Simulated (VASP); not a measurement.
# MgSe (P1) in VASP: further runs

The runs below take MgSe through single point, with PBEsol.

All numbers are computed with VASP 6.6.1; they aren't measurements. Logs are shortened: lines on timing, memory, paths and dates and some standing lists are left out, and cuts for length are marked.

### 1 The cell of the first run

The typed cell holds 4 atoms: a = 4.073 Å, b = 4.124 Å, c = 6.550 Å, α = 89.64°, β = 90.99°, γ = 120.77°.

The cell comes from a database or a generator and needn't be the stable form of this composition.

### 2 Single point, PBEsol (all atoms moved at random, cell strained at random)

INCAR reads:

```
SYSTEM = MgSe
  PREC = Accurate
  ENCUT = 520
  EDIFF = 1E-6
  ISMEAR = 0
  SIGMA = 0.02
  LREAL = .FALSE.
  LASPH = .TRUE.
  NELM = 100
  ALGO = Fast
  ISIF = 2
  LWAVE = .FALSE.
  LCHARG = .FALSE.
  GGA = PS
  NBANDS = 16
```

KPOINTS reads:

```
Automatic mesh
0
G
  9 9 4
  0 0 0
```

POSCAR reads:

```
MgSe
1.0
    4.0723227767     -0.0422146721     -0.0352070366
   -2.0727203669      3.5651712689      0.0127411741
   -0.0568514267     -0.0090662347      6.5501841628
Mg Se
2 2
Direct
    0.6673862495      0.3301248158      0.5034232041
    0.3618543244      0.6770471570      0.9859514526
    0.6998542959      0.3476745403      0.8779713689
    0.2709037625      0.6451507515      0.3826525074
```

Potentials or basis: VASP PAW PBE potentials, release 64 (Mg, Se).

Run with:

```console
$ cat potpaw_PBE.64/Mg/POTCAR potpaw_PBE.64/Se/POTCAR > POTCAR
$ mpirun -np 1 vasp_std > vasp.out
```

OUTCAR:

```text
SYSTEM = MgSe
   PREC = Accurate
   ENCUT = 520
   EDIFF = 1E-6
   ISMEAR = 0
   LREAL = .FALSE.
   LASPH = .TRUE.
   NELM = 100
   ISIF = 2
   GGA = PS

 ion  position               nearest neighbor table
   1  0.667  0.330  0.503-   4 2.27   3 2.45   4 2.56   4 2.65
   2  0.362  0.677  0.986-   3 2.41   3 2.48   3 2.49   4 2.62
   3  0.700  0.348  0.878-   2 2.41   1 2.45   2 2.48   2 2.49
   4  0.271  0.645  0.383-   1 2.27   1 2.56   2 2.62   1 2.65

  LATTYP: Found a triclinic cell.
 ALAT       =     4.0726937537
 B/A-ratio  =     1.0125798242
 C/A-ratio  =     1.6083795015
 COS(alpha) =     0.0062550685
 COS(beta)  =     0.0173082132
 COS(gamma) =     0.5115501539

  Lattice vectors:

 A1 = (   4.0723227767,  -0.0422146721,  -0.0352070366)
 A2 = (   2.0727203669,  -3.5651712689,  -0.0127411741)
 A3 = (   0.0568514267,   0.0090662347,  -6.5501841628)

Analysis of symmetry for initial positions (statically):
=====================================================================
 Subroutine PRICEL returns:
 Original cell was already a primitive cell.

 Routine SETGRP: Setting up the symmetry group for a
 triclinic supercell.

 Subroutine GETGRP returns: Found  1 space group operations
 (whereof  1 operations were pure point group operations)
 out of a pool of  2 trial point group operations.

The static configuration has the point symmetry C_1 .

Analysis of symmetry for dynamics (positions and initial velocities):
=====================================================================
 Subroutine PRICEL returns:
 Original cell was already a primitive cell.

 Routine SETGRP: Setting up the symmetry group for a
 triclinic supercell.

 Subroutine GETGRP returns: Found  1 space group operations
 (whereof  1 operations were pure point group operations)
 out of a pool of  2 trial point group operations.

The dynamic configuration has the point symmetry C_1 .

 Subroutine INISYM returns: Found  1 space group operations
 (whereof  1 operations are pure point group operations),
 and found     1 'primitive' translations

----------------------------------------------------------------------------------------

                                     Primitive cell

  volume of cell :      94.5186

  direct lattice vectors                    reciprocal lattice vectors
     4.072322777 -0.042214672 -0.035207037     0.247069293  0.143632848  0.002343209
    -2.072720367  3.565171269  0.012741174     0.002928874  0.282192736  0.000416009
    -0.056851427 -0.009066235  6.550184163     0.001322293  0.000223111  0.152679249

  length of vectors
[... 92 lines left out ...]
   ISIF   =      2    stress and relaxation
   ISYM   =      2    0-nonsym 1-usesym 2-fastsym
   POTIM  = 0.5000    time-step for ionic-motion
   TEBEG  =    0.0;   TEEND  =   0.0 temperature during run
   PSTRESS=    0.0 pullay stress
   NELECT =      16.0000    total number of electrons
   NUPDOWN=      -1.0000    fix difference up-down
   EMIN   =  10.00;   EMAX   =-10.00  energy-range for DOS
   EFERMI =   0.00;   METHOD = LEGACY
   ISMEAR =     0;   SIGMA  =   0.02  broadening in eV -4-tet -1-fermi 0-gaus
   EFERMI_NEDOS =   21; number of points for ismear=-14 and -15
   IALGO  =     68    algorithm
   IMIX   =      4    mixing-type and parameters
     AMIX     =   0.40;   BMIX     =  1.00
     AMIX_MAG =   1.60;   BMIX_MAG =  1.00
  volume/ion in A,a.u.               =      23.63       159.46
  Fermi-wavevector in a.u.,A,eV,Ry     =   0.905612  1.711359 11.158600  0.820134
  Thomas-Fermi vector in A             =   2.029201
   LORBIT       =      0    0 simple, 1 ext, 2 COOP (PROOUT), +10 PAW based schemes
   GGA     = PS    functional components
   LHFCALC =     F    Hartree Fock is set to
   AEXX    =    0.0000 exact exchange contribution
   IVDW    =     0    specifies the selected vdW correction
   LEPSILON=     F    determine dielectric tensor
   LRPA    =     F    only Hartree local field effects (RPA)
 non-spin polarized calculation
 RMM-DIIS sequential band-by-band and
 Gauss-broadening in eV      SIGMA  =   0.02
  energy-cutoff  :      520.00
  volume of cell :       94.52
 maximum number of plane-waves:      2567
   NGX = 15   NGY = 15   NGZ = 25

 number of electron      16.0000000 magnetization

 Free energy of the ion-electron system (eV)
  ---------------------------------------------------
  ext. energy  EPLUGINS =         0.00000000
  ---------------------------------------------------
  free energy    TOTEN  =       -15.54373615 eV

  energy without entropy =      -15.54373615  energy(sigma->0) =      -15.54373615

 E-fermi :   1.6496     XC(G=0):  -8.7540

 val. band max:        1.5106344877   @ k =   0.0000   0.0000   0.0000
 cond. band min:       4.2579702054   @ k =   0.0000   0.0000   0.0000
 fundamental gap:      2.7473357177
 Fermi energy:         1.6496287589

 k-point     1 :       0.0000    0.0000    0.0000
  band No.  band energies     occupation
      1     -10.8192      2.00000
      2      -9.9744      2.00000
      3      -2.3664      2.00000
      4       0.5398      2.00000
      5       0.6940      2.00000
      6       1.1614      2.00000
[... 433 lines left out ...]
      3      -1.7807      2.00000
      4      -1.4590      2.00000
      5      -0.8749      2.00000
      6       0.0426      2.00000
[... 8 lines left out ...]
     15      10.0637      0.00000
     16      10.8817      0.00000

 [... further k-points ...]

------------------------ aborting loop because EDIFF is reached ----------------------------------------

  FORCE on cell =-STRESS in cart. coord.  units (eV):
  Direction    XX          YY          ZZ          XY          YZ          ZX
  --------------------------------------------------------------------------------------
  -------------------------------------------------------------------------------------
  Total        5.7090603      3.5938489      3.1870589      2.8204234     -0.5158825     -1.0196461
  in kB       96.7738295     60.9190482     54.0235838     47.8087742     -8.7446837    -17.2839400
  external PRESSURE =      70.5721538 kB  Pullay stress =       0.0000000 kB

 VOLUME and BASIS-vectors are now :
 -----------------------------------------------------------------------------
  energy-cutoff  :      520.00
  volume of cell :       94.52
      direct lattice vectors                 reciprocal lattice vectors
     4.072322777 -0.042214672 -0.035207037     0.247069293  0.143632848  0.002343209
    -2.072720367  3.565171269  0.012741174     0.002928874  0.282192736  0.000416009
    -0.056851427 -0.009066235  6.550184163     0.001322293  0.000223111  0.152679249

 POSITION                                       TOTAL-FORCE (eV/Angst)
 -----------------------------------------------------------------------------------
      2.00494      1.14421      3.27822        -1.954812     -0.931382      0.020129
      0.01421      2.38957      6.45405         0.315311      0.158881      0.713073
      2.07949      1.20202      5.73066        -0.478084     -0.223848      0.164358
     -0.25576      2.28517      2.50513         2.117586      0.996349     -0.897560
 -----------------------------------------------------------------------------------
    total drift:                                0.000185     -0.000102      0.000123

  FREE ENERGIE OF THE ION-ELECTRON SYSTEM (eV)
  ---------------------------------------------------
  free  energy   TOTEN  =       -15.5437361516 eV

  energy  without entropy=      -15.5437361516  energy(sigma->0) =      -15.54373615
```

It took 2.4 min on 1 thread of AMD EPYC 9R45 (Zen 5), shared host; peak memory 0.35 GiB.

Results:

* Free energy: -15.5437 eV
* Pressure: 7.1 GPa
* Largest force: 2.506 eV/Å
* Band gap on the k mesh: 2.75 eV, direct

Forces on the atoms (eV/Å):
```
Mg  -1.955 -0.931  0.020
Mg   0.315  0.159  0.713
Se  -0.478 -0.224  0.164
Se   2.118  0.996 -0.898
```

Stress tensor (GPa, compression positive):
```
 9.68  4.78 -1.73
 4.78  6.09 -0.87
-1.73 -0.87  5.40
```

Caveat: the PAW data sets were made with another functional, which shifts forces and pressure a little.

### 3 Single point, PBEsol (strained and moved within a subgroup)

INCAR reads:

```
SYSTEM = MgSe
PREC = Accurate
ENCUT = 520
EDIFF = 1E-6
ISMEAR = 0
SIGMA = 0.02
LREAL = .False.
LASPH = .True.
NELM = 100
ALGO = Normal
ISIF = 2
LWAVE = .False.
LCHARG = .False.
GGA = PS
NBANDS = 16
```

KPOINTS reads:

```
Automatic mesh
0
Gamma
  9 9 4
  0 0 0
```

POSCAR reads:

```
MgSe
1.0
    4.4186941615      0.0000000000      0.0000000000
   -2.2093470808      3.8267013955      0.0000000000
    0.0000000000      0.0000000000      6.9306933521
Mg Se
2 2
Direct
    0.6666666700      0.3333333300      0.4616376986
    0.3333333300      0.6666666700      0.9616376986
    0.6666666700      0.3333333300      0.9133623014
    0.3333333300      0.6666666700      0.4133623014
```

Potentials or basis: VASP PAW PBE potentials, release 64 (Mg, Se).

Run with:

```console
$ cat potpaw_PBE.64/Mg/POTCAR potpaw_PBE.64/Se/POTCAR > POTCAR
$ mpirun -np 1 vasp_std > vasp.out
```

OUTCAR:

```text
SYSTEM = MgSe
   PREC = Accurate
   ENCUT = 520
   EDIFF = 1E-6
   ISMEAR = 0
   LREAL = .False.
   LASPH = .True.
   NELM = 100
   ISIF = 2
   GGA = PS

 ion  position               nearest neighbor table
   1  0.667  0.333  0.462-   4 2.57   4 2.57   4 2.57   3 3.13
   2  0.333  0.667  0.962-   3 2.57   3 2.57   3 2.57   4 3.13
   3  0.667  0.333  0.913-   2 2.57   2 2.57   2 2.57   1 3.13
   4  0.333  0.667  0.413-   1 2.57   1 2.57   1 2.57   2 3.13

  LATTYP: Found a hexagonal cell.
 ALAT       =     4.4186941615
 C/A-ratio  =     1.5684935637

  Lattice vectors:

 A1 = (   4.4186941615,   0.0000000000,   0.0000000000)
 A2 = (  -2.2093470808,   3.8267013955,   0.0000000000)
 A3 = (   0.0000000000,   0.0000000000,   6.9306933521)

Analysis of symmetry for initial positions (statically):
=====================================================================
 Subroutine PRICEL returns:
 Original cell was already a primitive cell.

 Routine SETGRP: Setting up the symmetry group for a
 hexagonal supercell.

 Subroutine GETGRP returns: Found 12 space group operations
[... 176 lines left out ...]
 cond. band min:       2.1065346739   @ k =   0.0000   0.0000   0.0000
 fundamental gap:      1.4554167025
 Fermi energy:         0.7882935752

 k-point     1 :       0.0000    0.0000    0.0000
  band No.  band energies     occupation
      1     -11.3368      2.00000
      2     -10.8889      2.00000
      3      -2.4004      2.00000
      4      -0.6876      2.00000
      5      -0.6876      2.00000
      6      -0.2867      2.00000
[... 433 lines left out ...]
      3      -2.5251      2.00000
      4      -2.5251      2.00000
      5      -2.1476      2.00000
      6      -1.5133      2.00000
[... 8 lines left out ...]
     15       8.1228      0.00000
     16       8.5965      0.00000

 [... further k-points ...]

------------------------ aborting loop because EDIFF is reached ----------------------------------------

  FORCE on cell =-STRESS in cart. coord.  units (eV):
  Direction    XX          YY          ZZ          XY          YZ          ZX
  --------------------------------------------------------------------------------------
  -------------------------------------------------------------------------------------
  Total       -1.9008455     -1.9008455     -3.9260568      0.0000000      0.0000000     -0.0000000
  in kB      -25.9873619    -25.9873619    -53.6749879      0.0000000      0.0000000     -0.0000000
  external PRESSURE =     -35.2165705 kB  Pullay stress =       0.0000000 kB

 VOLUME and BASIS-vectors are now :
 -----------------------------------------------------------------------------
  energy-cutoff  :      520.00
  volume of cell :      117.19
      direct lattice vectors                 reciprocal lattice vectors
     4.418694162  0.000000000  0.000000000     0.226311205  0.130660835  0.000000000
    -2.209347081  3.826701396  0.000000000     0.000000000  0.261321670  0.000000000
     0.000000000  0.000000000  6.930693352     0.000000000  0.000000000  0.144285708

 POSITION                                       TOTAL-FORCE (eV/Angst)
 -----------------------------------------------------------------------------------
      2.20935      1.27557      3.19947        -0.000000      0.000000      0.421187
     -0.00000      2.55113      6.66482        -0.000000      0.000000      0.421187
      2.20935      1.27557      6.33023         0.000000     -0.000000     -0.421187
     -0.00000      2.55113      2.86489        -0.000000      0.000000     -0.421187
 -----------------------------------------------------------------------------------
    total drift:                               -0.000007      0.000004      0.000463

  FREE ENERGIE OF THE ION-ELECTRON SYSTEM (eV)
  ---------------------------------------------------
  free  energy   TOTEN  =       -15.4922300278 eV

  energy  without entropy=      -15.4922300278  energy(sigma->0) =      -15.49223003
```

Wall time 40 s (1 thread of AMD EPYC 9R45 (Zen 5), shared host); peak memory 0.24 GiB.

Results:

```
Free energy            : -15.4922 eV
Pressure               : -3.5 GPa
Largest force          : 0.421 eV/Å
Band gap on the k mesh : 1.46 eV, direct
```

Forces in eV/Å, atoms in the order of the input:
```
Mg   0.000  0.000  0.421
Mg   0.000  0.000  0.421
Se   0.000  0.000 -0.421
Se   0.000  0.000 -0.421
```

Stress tensor (GPa, compression positive):
```
-2.60  0.00  0.00
 0.00 -2.60  0.00
 0.00  0.00 -5.37
```

Levels at points of the mesh, in eV from the valence-band top:
```csv
k point,band 5,band 6,band 7,band 8,band 9,band 10,band 11,band 12
"(0.00, 0.00, 0.00)",-1.34,-0.94,-0.94,0.00,1.46,2.52,5.67,5.67
"(0.00, 0.00, 0.50)",-1.15,-1.15,-1.15,-1.15,2.89,2.89,5.86,5.86
```

Caveat: the PAW data sets were made with another functional, which shifts forces and pressure a little.
